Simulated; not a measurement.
Crystal: NbRh.

```
Rh Nb
1.0
     4.51000    0.00000    0.00000
     0.00000    2.81300    0.00000
     0.00000    0.00000    4.80800
Rh Nb
2 2
Direct
  0.75000 0.50000 0.32800
  0.25000 0.50000 0.67200
  0.75000 0.00000 0.81800
  0.25000 0.00000 0.18200
```

```yaml
Program: an electronic-structure code
Task: single point
Functional: PBEsol
Potentials_or_basis: built-in PAW
Cutoff: "420 eV (not typed: the program's choice for these potentials)"
k_mesh: 6 × 9 × 6
Occupations: fermi-dirac, width 0.05 eV
Spin: no spin polarisation
```

On this cell: pressure 1.6 GPa; largest force 0.657 eV/Å; band gap on the k mesh none (metal or under the smearing width).

The same run follows on a disturbed copy (atoms moved at random, drawn with an rms of 0.05 Å):

```
Rh Nb
1.0
     4.51000    0.00000    0.00000
     0.00000    2.81300    0.00000
     0.00000    0.00000    4.80800
Rh Nb
2 2
Cartesian
  3.4038 1.4135 1.6069
  1.1259 1.3966 3.2613
  3.3816 -0.0337 3.9618
  1.1468 -0.0006 0.8952
```

Problem. What does the disturbed cell give?

Solution. The energy (extrapolated to zero smearing) moves by +1.3 meV/atom; pressure 1.6 GPa; largest force 0.691 eV/Å; band gap on the k mesh none (metal or under the smearing width).

Forces in eV/Å, atoms in the order of the input:
```
Rh  -0.051 -0.102 -0.682
Rh   0.046 -0.021  0.602
Nb   0.027  0.049 -0.403
Nb  -0.022  0.074  0.482
```

Stress tensor (GPa, compression positive):
```
 1.30 -0.04  0.13
-0.04 -2.19  0.47
 0.13  0.47  5.79
```

Caveats: the PAW data sets come from PBE, with cores solved anew for the run's functional, which leaves a small shift of forces and pressure.

Of two timed runs behind this (PBEsol single point; inputs of 4 atoms), the shorter needed 6.5 s of wall time and the longer 14 s, on one thread of Intel Xeon at 2.3 GHz. Launch command: `dft run input.yaml --threads 1 --pin off --max-ram 3584MiB --backend cpu --events-out ev --progress --plain --runs-dir out`. The hosts were shared, and the program was a development build.
